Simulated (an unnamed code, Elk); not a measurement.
**ZrN: near-edge spectrum at the N K edge**

```yaml
crystal:
  lattice:
    - [0.00000, 2.28423, 2.28423]
    - [2.28423, 0.00000, 2.28423]
    - [2.28423, 2.28423, 0.00000]
  atoms:
    - { symbol: Zr, position: [0.00000, 0.00000, 0.00000] }
    - { symbol: N, position: [0.50000, 0.50000, 0.50000] }
```

Atom numbers follow the list: Zr1, N2.

The conventional cell has a = 4.568 Å, b = 4.568 Å, c = 4.568 Å, α = 90.00°, β = 90.00°, γ = 90.00°. Zr (atom 1) is surrounded by 6 N at 2.28 Å. N (atom 2) is surrounded by 6 Zr at 2.28 Å.

The cell is COD entry 4303945, as deposited and not checked against the literature; nothing was relaxed.

Spin polarisation is left out, and whether a magnetic state lies lower isn't shown here.

The calculation used DFT, PBE, all-electron APW+lo, Dirac cores, scalar-relativistic bands (Elk 11.2.3 with local patches).

Sampling and basis: a Γ-centred 10×10×10 k mesh, Fermi–Dirac smearing of 0.272 eV, R·Kmax = 8 on the mean sphere radius, lmax = 10, no spin polarisation; the unnamed code's LAPW agrees with Elk's plain run of this crystal in finding no gap (where the two part, Elk's levels and gaps are left out).

The N 1s shell is put among the bands by a local orbital, and Im ε is summed over dipole transitions between independent particles: no core hole and no many-body shifts, Lorentzian width 0.27 eV, then smoothed by a Gaussian of σ = 0.45 eV. The mean is that of the xx, yy and zz components. Energies count from the threshold (the core level to the lowest empty state), 377 eV on the Kohn–Sham scale; measured edges lie higher. Heights depend on the basis, and the smearing of the occupations adds weight just under the threshold. Peak positions grow less certain, by 1 to 2 eV, past some 12 eV over an onset, and fine ripples come from the finite k mesh.

Where do the distinct peaks (prominence of 5 units or more within the range shown) of the orientation-averaged spectrum lie (height, with the largest as 100)?

3.2 eV (88), 7.6 eV (100), 12.1 eV (86), 16.0 eV (42).

Tabulate the spectrum, scaled to 100 at the maximum of the mean.


| E − threshold (eV) | mean |
| --- | --- |
| -1.4 | 5 |
| -0.6 | 12 |
| 0.2 | 30 |
| 0.9 | 45 |
| 1.7 | 59 |
| 2.5 | 77 |
| 3.3 | 87 |
| 4.1 | 72 |
| 4.9 | 66 |
| 5.7 | 78 |
| 6.5 | 85 |
| 7.3 | 98 |
| 8.1 | 97 |
| 8.9 | 82 |
| 9.7 | 58 |
| 10.5 | 43 |
| 11.3 | 62 |
| 12.1 | 86 |
| 12.9 | 67 |
| 13.6 | 42 |
| 14.4 | 31 |
| 15.2 | 33 |
| 16.0 | 42 |
| 16.8 | 25 |
| 17.6 | 11 |

Wall-clock times with 2 atoms in the input: unnamed code, 12 s, on one thread of Arm Neoverse N1 (where recorded). The unnamed code was a development build.
